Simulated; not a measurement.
Two states of KCrS$_{2}$

```
S K Cr
1.0
     0.00000    2.11250   14.26632
     3.65895    0.00000    0.00000
     0.00000   -2.11249    7.13316
S K Cr
4 2 2
Direct
  0.27600 0.00000 0.27600
  0.77600 0.50000 0.27600
  0.22400 0.50000 0.72400
  0.72400 0.00000 0.72400
  0.00000 0.50000 0.50000
  0.50000 0.00000 0.50000
  0.00000 0.00000 0.00000
  0.50000 0.50000 0.00000
```

Level: r2SCAN; 500 eV; 3×5×6 Γ-centred mesh; fermi-dirac occupations (width 0.1 eV); the program, fixed geometry.

State A: Cr7 up, Cr8 down (collinear spin). State B: Cr7 up, Cr8 up (collinear spin).

**Question.** Which state is lower, and how do they differ?

**Answer.** State B is lower by 12.7 meV an atom at zero smearing.

| state | free energy (meV/atom) | largest moment in a small sphere (μB) | net moment (μB/cell) | gap on mesh (eV) | pressure (GPa) | largest force (eV/Å) |
| --- | --- | --- | --- | --- | --- | --- |
| A | 12.7 | 2.75 | 0.00 | 2.04 | 0.1 | 0.52 |
| B | 0.0 | 2.83 | 6.00 | 1.94 | 0.1 | 0.43 |

Origin: a database entry at a rescaled volume. Caveats: an odd or shifted mesh can miss the band edges, so this level's true gap may be smaller.

Run times: two timed runs behind this (inputs of 8 atoms) took 3.1 min of wall time each, on one thread (processor not recorded). The program was a development build.
